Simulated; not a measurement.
The system is LuC2.

```
Lu C
1.0
    -1.78296    1.78296    3.02895
     1.78296   -1.78296    3.02895
     1.78296    1.78296   -3.02895
Lu C
1 2
Direct
  0.00000 0.00000 0.00000
  0.39206 0.39206 0.00000
  0.60794 0.60794 0.00000
```

The cell comes from a database or a generator and needn't be the stable form of this composition.

| Quantity | Value |
| --- | --- |
| Program | unnamed code |
| Task | single point |
| Functional | PBEsol |
| Potentials or basis | all-electron LAPW, scalar-relativistic |
| Cutoff | 621 eV (chosen from the basis error) |
| Basis error allowed | 0.001 eV/atom |
| k mesh | 10 × 10 × 10 |
| Occupations | fermi-dirac, width 0.05 eV |
| Spin | no spin polarisation |

On this cell: pressure -5.1 GPa; largest force 0.004 eV/Å; band gap on the k mesh none (metal or under the smearing width).

The same run follows on a disturbed copy (atoms moved at random, drawn with an rms of 0.05 Å):

```
Lu C
1.0
    -1.78296    1.78296    3.02895
     1.78296   -1.78296    3.02895
     1.78296    1.78296   -3.02895
Lu C
1 2
Cartesian
  -0.0331 -0.0189 -0.0068
  -0.0306 -0.0151 2.3311
  0.0423 -0.0284 3.6648
```

What does the disturbed cell give?

The energy (extrapolated to zero smearing) moves by +14.4 meV/atom; pressure -7.0 GPa; largest force 1.617 eV/Å; band gap on the k mesh none (metal or under the smearing width).

Forces in eV/Å, atoms in the order of the input:
```
Lu   0.279 -0.021 -0.272
C    0.287 -0.067  1.590
C   -0.566  0.089 -1.318
```

Stress tensor (GPa, compression positive):
```
 -4.69  -0.06   0.14
 -0.06  -4.53  -0.02
  0.14  -0.02 -11.93
```

Cost: of two timed runs behind this (PBEsol single point; inputs of 3 atoms), the shorter needed 42 s of wall time and the longer 5.8 min, on 2 threads of Arm Neoverse V2. Launch command: `dft run input.yaml --threads 2 --pin off --max-ram 8192MiB --backend cpu --events-out ev --progress --plain --runs-dir out`. The hosts were shared with other jobs. The program was a development build.
